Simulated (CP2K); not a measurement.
SiO2:

```
CELL_PARAMETERS angstrom
4.23317 0.00000 0.00000
0.00000 4.23317 0.00000
0.00000 0.00000 2.69349
ATOMIC_POSITIONS crystal
Si 0.00000 0.00000 0.00000
Si 0.50000 0.50000 0.50000
O 0.80684 0.19316 0.50000
O 0.30684 0.30684 0.00000
O 0.19316 0.80684 0.50000
O 0.69316 0.69316 0.00000
```

The cell comes from a database or a generator and needn't be the stable form of this composition.

Base run:

```yaml
Program: CP2K 2026.2
Functional: LDA
Potentials_or_basis: POTENTIAL_UZH Si GTH-PBE-q4, O GTH-PBE-q6; DZVP-MOLOPT-PBE-GTH basis
Density_cutoff: 11565 eV
k_mesh: 6 × 6 × 10
Occupations: fermi-dirac, width 0.05 eV
Spin: no spin polarisation
```

Its results: band gap on the k mesh 4.87 eV, direct; pressure -4.4 GPa; largest force 0.017 eV/Å.

Problem. The run is repeated on the same cell with these changes: functional from LDA to PW91. What comes out?

Solution. Band gap on the k mesh 4.96 eV, direct; pressure 0.1 GPa; largest force 0.098 eV/Å.

PW91 binds less tightly than LDA, so the same cell stands under more pressure.

Caveats: the potentials were made for another functional, which shifts forces and pressure; the basis of atomic orbitals isn't converged, which shifts pressures, moduli and gaps.

Wall times with 6 atoms in the input: LDA band structure, 44 s; PW91 band structure, 47 s. They ran on one thread of Arm Neoverse V1. Launch command: `OMP_NUM_THREADS=1 cp2k.psmp -i sio2_bands.inp -o sio2_bands.out`. The times give a sense of scale, and aren't a controlled comparison. The hosts were shared with other jobs, which can slow a run.
